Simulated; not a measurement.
CoCl2, single point

The cell (6 atoms) is CoCl2 in the coordinates of a database entry, unrelaxed (space group R-3m, primitive cell doubled). Forces or pressure are large there, so the entry is far from the computed equilibrium and may be faulty or of a sample under other conditions, or the chosen U doesn't suit it. Source: COD entry 9009126, which need not be the ambient phase.

These are results of a development build ahead of 0.2.0, DFT, LDA+U, PAW, plane waves, scalar-relativistic, not measurements.

Input:

```yaml
crystal:
  lattice:
    - [1.77199913, 1.02306417, 5.81]
    - [-3.54399825, 2.04612835, 11.62]
    - [0.0, -2.04612835, 5.81]
  atoms:
    - { symbol: Co, position: [0.0, 0.0, 0.0], spin: 3.0 }
    - { symbol: Co, position: [0.0, 0.5, 0.0], spin: 3.0 }
    - { symbol: Cl, position: [0.25, 0.125, 0.25] }
    - { symbol: Cl, position: [0.25, 0.625, 0.25] }
    - { symbol: Cl, position: [0.75, 0.375, 0.75] }
    - { symbol: Cl, position: [0.75, 0.875, 0.75] }
magnetization:
  spin_polarized: true
hamiltonian:
  xc: lda
  pseudopotentials: { kind: paw }
  hubbard: { sites: [{ species: Co, l: d, u_eff: 4.2 }] }
basis:
  ecutwfc: 420
kpoints:
  mp_grid: { grid: [7, 4, 7] }
scf:
  occupations: { method: fermi_dirac, width: 0.1 }
  lower_state_search: "off"
  algorithm: density_mixing
  mixing: { spin_hold: "off" }
output:
  forces: true
  stress: true
```

Command:
```sh
dft run input.yaml --threads 2 --pin off --max-ram 5120MiB --backend cpu --events-out ev --progress --plain --runs-dir out
```

Program output, abridged:

```
basis.fft_grid_basis auto: the FFT boxes are laid along the combinations [[1, 0, -1], [-1, 1, -1], [0, 0, 1]] of the cell's own vectors, 3.544, 6.138 and 6.160 Å long. The dense box has 24×45×45 points. Along the cell's own vectors, as sized, it would have 45×90×45, 3.75 times as many. [...]
Co: projections on atomic orbitals take those of the free atom [Ne] 3s2 3p6 3d7 4s2, of charge +0.00 (hamiltonian.pseudopotentials.projection_atoms); the dataset's partial waves leave at most 1.4e-6 of an orbital's norm unspanned inside its sphere
Cl: projections on atomic orbitals take those of the free atom [Ne] 3s2 3p5, of charge +0.00 (hamiltonian.pseudopotentials.projection_atoms); the dataset's partial waves leave at most 2.1e-7 of an orbital's norm unspanned inside its sphere
Pseudopotentials: kind: paw
Pseudopotential: Co, paw, valence charge 17, recommended cutoff 420 eV (normal), Co.paw
Pseudopotential: Cl, paw, valence charge 7, recommended cutoff 420 eV (normal), Cl.paw
Functional definition: SPW92
Crystal: 6 atoms, lattice volume = 126.393 Å³
Basis set: ecut = 420 eV, 2459 PW (Γ), FFT grids on a1−a3, −a1+a2−a3, a3
Bands: 41, of which v1, the nominal top of the filled ones, is band 31 counted from 1 (30 counted from 0)
Symmetry: 8 space group operations
Space group: R-3m (ITA 166), of the structure as read, at distance tolerance 5.0e-5 Å
Magnetic group: BNS 166.97 (UNI 1327), of the structure as read, at distance tolerance 5.0e-5 Å
k-points: 60 of 196
Non-local potential: Co, projectors of the file, l = 0: 3, l = 1: 2, l = 2: 3, l = 3: 1
Non-local potential: Cl, projectors of the file, l = 0: 2, l = 1: 2, l = 2: 2
PAW frozen core: Co, regenerated for the run's functional, and the local potential with it (the file was generated under x = pbe(κ = 0.804, μ = 0.2195149727645171), c = pbe(β = 0.06672455060314922))
PAW frozen core: Cl, regenerated for the run's functional, and the local potential with it (the file was generated under x = pbe(κ = 0.804, μ = 0.2195149727645171), c = pbe(β = 0.06672455060314922))
Initial density: superposition of atomic densities (chi_scale 0.1, normalization cell, long waves kept (reshape's long-wave potential 0.27 eV rms))
Starting moments: Σ|m| = 6 μB on 2 of 6 sites
Initial wavefunctions: pseudopotential atomic-orbital guess
Functional: x = slater, c = lda
SCF iter   1: F=—  HF=-14325.179939 eV  |F-HF|=—  |Δ(HF+E_count)|=         —  Δρ=3.66e-1 (↑7.13e-2 ↓3.66e-1)  dr2=2.45e2  dr2_m=2.77e1  M=1.216 μB ∫|m|=1.277 μB  β_m=0.30  ethr=3.10e-3  ⟨swp⟩=7.7  Hψ=20314  notcnv=0
preconditioner: auto → Kerker (q_TF=auto, 2.423 Å⁻¹)  [metal: Δε(μ)=0.002 eV  Ē_g=11.476 eV  σ=0.100 eV  W_gap=0.00  n_scr=32 (ndim 8)  ℏωp=22.4 eV  f_vac=0.043  D(μ)=8.79/eV (n_scr^D=96)]
spin=Collinear: Kerker preconditioning applied to the charge; magnetization (m = ρ↑ − ρ↓) channel mixes plain (no charge-response kernel on spin).
SCF iter   2: F=—  HF=-14302.058468 eV  |F-HF|=—  |Δ(HF+E_count)|=    2.31e1  Δρ=1.09e-1 (↑4.96e-2 ↓1.09e-1)  dr2=1.17e1  dr2_m=1.55e0  M=6.000 μB ∫|m|=6.010 μB  β_m=0.27  ethr=3.10e-3  ⟨swp⟩=3.8  Hψ=13279  notcnv=0  defer=286
SCF iter   3: F=—  HF=-14299.641899 eV  |F-HF|=—  |Δ(HF+E_count)|=    2.42e0  Δρ=5.06e-2 (↑2.02e-2 ↓5.06e-2)  dr2=3.62e0  dr2_m=6.22e-1  M=5.950 μB ∫|m|=5.955 μB  β_m=0.64  ethr=3.10e-3  ⟨swp⟩=2.3  Hψ=10578  notcnv=0  defer=284
SCF iter   4: F=—  HF=-14300.804056 eV  |F-HF|=—  |Δ(HF+E_count)|=    1.16e0  Δρ=3.93e-2 (↑9.84e-3 ↓3.93e-2)  dr2=1.36e0  dr2_m=3.46e-1  M=5.999 μB ∫|m|=6.045 μB  β_m=0.82  ethr=3.10e-3  ⟨swp⟩=2.5  Hψ=9611  notcnv=0  defer=286
SCF iter   5: F=—  HF=-14301.732929 eV  |F-HF|=—  |Δ(HF+E_count)|=   9.29e-1  Δρ=2.09e-2 (↑3.64e-3 ↓2.09e-2)  dr2=4.09e-1  dr2_m=1.30e-1  M=6.000 μB ∫|m|=6.028 μB  β_m=0.74  ethr=2.19e-3  ⟨swp⟩=2.5  Hψ=9075  notcnv=0  defer=287
SCF iter   6: F=—  HF=-14301.785428 eV  |F-HF|=—  |Δ(HF+E_count)|=   5.25e-2  Δρ=1.22e-2 (↑2.28e-3 ↓1.22e-2)  dr2=1.58e-1  dr2_m=4.56e-2  M=6.000 μB ∫|m|=6.026 μB  β_m=0.87  ethr=6.59e-4  ⟨swp⟩=2.0  Hψ=6134  notcnv=0  defer=288
SCF iter   7: F=—  HF=-14301.803075 eV  |F-HF|=—  |Δ(HF+E_count)|=   1.76e-2  Δρ=3.85e-3 (↑1.69e-3 ↓3.85e-3)  dr2=2.30e-2  dr2_m=2.42e-3  M=6.000 μB ∫|m|=6.024 μB  β_m=0.94  ethr=2.55e-4  ⟨swp⟩=2.0  Hψ=8275  notcnv=0  defer=288
SCF iter   8: F=—  HF=-14301.805044 eV  |F-HF|=—  |Δ(HF+E_count)|=   1.97e-3  Δρ=2.59e-3 (↑3.55e-4 ↓2.59e-3)  dr2=8.68e-3  dr2_m=1.91e-3  M=6.000 μB ∫|m|=6.027 μB  β_m=0.97  ethr=3.72e-5  ⟨swp⟩=1.8  Hψ=6918  notcnv=0  defer=290
SCF iter   9: F=—  HF=-14301.804460 eV  |F-HF|=—  |Δ(HF+E_count)|=   5.85e-4  Δρ=1.71e-3 (↑4.85e-4 ↓1.71e-3)  dr2=2.70e-3  dr2_m=1.22e-3  M=6.000 μB ∫|m|=6.028 μB  β_m=0.98  ethr=1.40e-5  ⟨swp⟩=1.0  Hψ=4702  notcnv=0  defer=290
SCF iter  10: F=—  HF=-14301.804079 eV  |F-HF|=—  |Δ(HF+E_count)|=   3.81e-4  Δρ=2.35e-4 (↑5.53e-5 ↓2.35e-4)  dr2=2.31e-5  dr2_m=1.55e-5  M=6.000 μB ∫|m|=6.027 μB  β_m=0.99  ethr=4.36e-6  ⟨swp⟩=2.1  Hψ=6172  notcnv=0  defer=290
SCF iter  11: F=—  HF=-14301.804139 eV  |F-HF|=—  |Δ(HF+E_count)|=   5.94e-5  Δρ=6.04e-5 (↑1.73e-5 ↓6.04e-5)  dr2=4.48e-6  dr2_m=7.66e-7  M=6.000 μB ∫|m|=6.027 μB  β_m=1.00  ethr=3.73e-8  ⟨swp⟩=2.4  Hψ=7919  notcnv=0  defer=290
SCF iter  12: F=-14301.804139 eV  HF=-14301.804139 eV  |F-HF|=2.60e-8  |Δ(HF+E_count)|=   4.76e-7  Δρ=6.56e-6 (↑2.31e-6 ↓6.56e-6)  dr2=4.51e-8  dr2_m=8.93e-9  M=6.000 μB ∫|m|=6.027 μB  ethr=1.61e-10  ⟨swp⟩=3.2  Hψ=19525  notcnv=0
SCF 1 converged in 12 iterations: F = -14301.804139 eV  dr2 = 4.51e-8
  greatest PAW one-centre occupation: 1.004 electrons in one spin orbital (limit 2), on the Co atom at site 1 (counted from 0), in its partial waves of l = 1
SCF converged after 12 iterations
Magnetization: 6.0000 μB (34.0000 up, 28.0000 down)
Absolute magnetization: 6.0236 μB (∫|ρ↑−ρ↓|, with the PAW one-centre terms)
Spin contamination: 0.0088 ħ² per cell (⟨S²⟩ above its minimum at these occupations)
Per-site moments (μB) at R_I (Å): [(2.6266, 1.0350), (2.6266, 1.0350), (0.1238, 1.0350), (0.1238, 1.0350), (0.1238, 1.0350), (0.1238, 1.0350)]
Free energy (F): -14301.804139 eV
Harris-Foulkes:  -14301.804139 eV  (|F-HF|=2.60e-8)
Internal energy: -14301.804128 eV  (E = F + TS)
E sigma→0 (E₀):  -14301.804133 eV
Entropy (-TS):   -0.000012 eV (-0.002 meV/atom)
Fermi energy:    5.181763 eV
--- Per-component energies (eV) ---
  E_band       = -1023.570050
  E_kinetic    = 1520.500997
  E_local      = -10467.068396  (includes V_loc(G=0)·N_el)
  E_nonlocal   = 1058.288248
  E_hartree    = 4371.858858
  E_xc         = -725.932800
  E_vxc        = -878.066078  (∫ρ·V_xc dr)
  E_hubbard    = 1.373045  (on-site DFT+U / exact-exchange correction)
  E_vhub       = -28.050518  (the Hubbard potential's part of the band-sum identity)
  E_paw        = -5409.156518  (= ΣΔE_a)
  E_vpaw       = -972.901172  (= ΣTr[D̂ρ^β])
  E_aug_tail   = 0.000458  (compensation charges beyond the density's cutoff)
  E_ewald      = -4653.266488
  E_core_change = 1.598468  (= ΣΔE_core)
  E_smearing   = -0.000012  (= −TS)
  E_closure    = -0.000000  (closes the sum)
  Σ components = -14301.804139   (vs F -14301.804139, Δ=0.00e0)
--- Forces (eV/Å), atoms counted from 1 ---
  atom   1  Co     0.00000000     0.00000000     0.00000000
  atom   2  Co    -0.00000000     0.00000000     0.00000000
  atom   3  Cl     0.00003951    -0.00002281     1.19496916
  atom   4  Cl     0.00003951    -0.00002281     1.19496916
  atom   5  Cl    -0.00003951     0.00002281    -1.19496916
  atom   6  Cl    -0.00003951     0.00002281    -1.19496916
  max |Σ_I F_I| component: 4.44e-16 eV/Å
--- Stress (GPa, compression-positive) ---
       -6.246086       0.001128       0.000053
        0.001128      -6.244784      -0.000031
        0.000109      -0.000063      -8.705586
  P = ⅓ Tr σ = -7.0655 GPa (-70.655 kbar)
```

Among 16 converged runs of this cell from various starts and settings, this end is the lowest found.

A static U favours moments and orbital order; the result depends on U and need not be the measured state.

The run took 25 s on 2 threads of Arm Neoverse V2, with other jobs on the host, peak memory 0.79 GiB.
